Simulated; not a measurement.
## BeAu: computed properties

Method: DFT PBE, scalar-relativistic, plane waves, PAW.

Plane waves to 420 eV, a k mesh through Γ of 8×8×8 on the computed 8-atom cell and Gaussian smearing (0.10 eV); no spin polarisation.

The structure is relaxed at this level of theory with its symmetry kept. Whether it is the stable form of this composition wasn't checked.

```cif
data_structure
_symmetry_space_group_name_H-M 'P2_13'
_symmetry_Int_Tables_number 198
_cell_length_a 4.7117
_cell_length_b 4.7117
_cell_length_c 4.7117
_cell_angle_alpha 90.000
_cell_angle_beta 90.000
_cell_angle_gamma 90.000
_cell_volume 104.60
loop_
_atom_site_label
_atom_site_type_symbol
_atom_site_symmetry_multiplicity
_atom_site_Wyckoff_symbol
_atom_site_fract_x
_atom_site_fract_y
_atom_site_fract_z
_atom_site_occupancy
Be1 Be 4 a 0.84612 0.84612 0.84612 1
Au1 Au 4 a 0.15486 0.15486 0.15486 1
```

| Quantity | Value |
| --- | --- |
| Space group | P2_13 (No. 198) |
| Volume per atom | 13.08 Å³ |
| Formation energy from the elements' standard states (uncorrected) | -0.147 eV/atom |
| Kohn–Sham band gap | none (metal) |
| Density of states at the Fermi level | 2.65 states/eV per cell |
| Bader charges (e) | Be (4 in the cell) 1.47, Au (4 in the cell) -1.47 |

Spin-orbit coupling is left out, which matters for the bands of heavy elements.

Cost: 1 run of about 3 core-minutes, on Arm Neoverse V2 (shared hosts).